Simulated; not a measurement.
A run of the program is set up as follows.

input.yaml

```yaml
crystal:
  lattice:
    - [3.4882679803, 0.0, 0.0]
    - [-1.7441339901, 3.0209286861, 0.0]
    - [0.0, 0.0, 6.18189375]
  atoms:
    - { symbol: Se, position: [0.6666666667, 0.3333333333, 0.24321068] }
    - { symbol: Ti, position: [0.3333333333, 0.6666666667, 0.9859768] }
    - { symbol: S, position: [0.0, 0.0, 0.77081351] }
hamiltonian:
  xc: lda
  pseudopotentials: { kind: paw }
kpoints:
  mp_grid: { grid: [9, 9, 5] }
  band_path:
    path:
      - [[0.0, 0.0, 0.0], [0.5, 0.0, 0.0], [0.3333333333, 0.3333333333, 0.0], [0.0, 0.0, 0.0], [0.0, 0.0, 0.5], [0.5, 0.0, 0.5], [0.3333333333, 0.3333333333, 0.5], [0.0, 0.0, 0.5]]
      - [[0.5, 0.0, 0.5], [0.5, 0.0, 0.0]]
      - [[0.3333333333, 0.3333333333, 0.0], [0.3333333333, 0.3333333333, 0.5]]
    npoints: 14
scf:
  occupations: { method: fermi_dirac, width: 0.05 }
  n_extra_bands: 7
output:
  forces: true
  stress: true
  eigenvalues: true
  fatbands: true
```

Potentials or basis: built-in PAW.

The run is started by

```console
$ dft run input.yaml --threads 2 --pin off --max-ram 5632MiB --backend cpu --events-out ev --progress --plain --runs-dir out
```

Problem. Estimate the largest force.

Solution. 0.320 eV/Å.

Problem. What does it give for the band gap on the k mesh?

Solution. None (metal or under the smearing width).

Problem. Estimate the pressure.

Solution. -5.2 GPa.

Forces in eV/Å, atoms in the order of the input:
```
Se   0.000  0.000 -0.151
Ti   0.000  0.000 -0.169
S    0.000  0.000  0.320
```

Caveat: the PAW data sets come from PBE, with cores solved anew for the run's functional, which leaves a small shift of forces and pressure.

Timing: the LDA band structure behind this (3 atoms in its input) took 15 s on 2 threads of Arm Neoverse V1, with a peak memory of 0.39 GiB. The host was shared with other jobs. The program was a development build.
